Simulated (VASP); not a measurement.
Crystal: NiS.

```
Ni S
1.0
     3.42500    0.00000    0.00000
    -1.71250    2.96614    0.00000
     0.00000    0.00000    5.34000
Ni S
2 2
Direct
  0.00000 0.00000 0.00000
  0.00000 0.00000 0.50000
  0.33333 0.66667 0.25000
  0.66667 0.33333 0.75000
```

Base run:

- Program: VASP 6.6.1
- Functional: PBE
- Potentials or basis: VASP PAW PBE potentials, release 64 (Ni, S)
- Cutoff: 520 eV
- k mesh: 6 × 6 × 4
- Occupations: gaussian, width 0.05 eV
- Spin: no spin polarisation
- Hubbard terms: Ni d U = 4 eV

Its results: band gap on the k mesh none (metal or under the smearing width); pressure -5.4 GPa.

The run is repeated on the same cell with these changes: spin from no spin polarisation to collinear spin, ferrimagnetic start; further incar settings from ALGO = Fast; EDIFF = 1e-07; NBANDS = 24 to ALGO = Normal; EDIFF = 1e-06; NBANDS = 28. What comes out?

Band gap on the k mesh 0.89 eV, indirect (least direct gap 1.25 eV); pressure 6.5 GPa; net moment 0.00 μB per cell; site moments Ni +1.24, -1.24; S +0.00 μB.

Caveats: U without spin polarisation on a metal has little footing (some runs).

A k mesh can miss the band edges.

Of two timed runs behind this (PBE+U single point; inputs of 4 atoms), the shorter took 43 s of wall time and the longer 2.1 min, on one MPI rank of AMD EPYC 7R43 (Zen 3). Launch command: `mpirun -np 1 vasp_std > vasp.out`. The hosts were shared, so the times are rough.
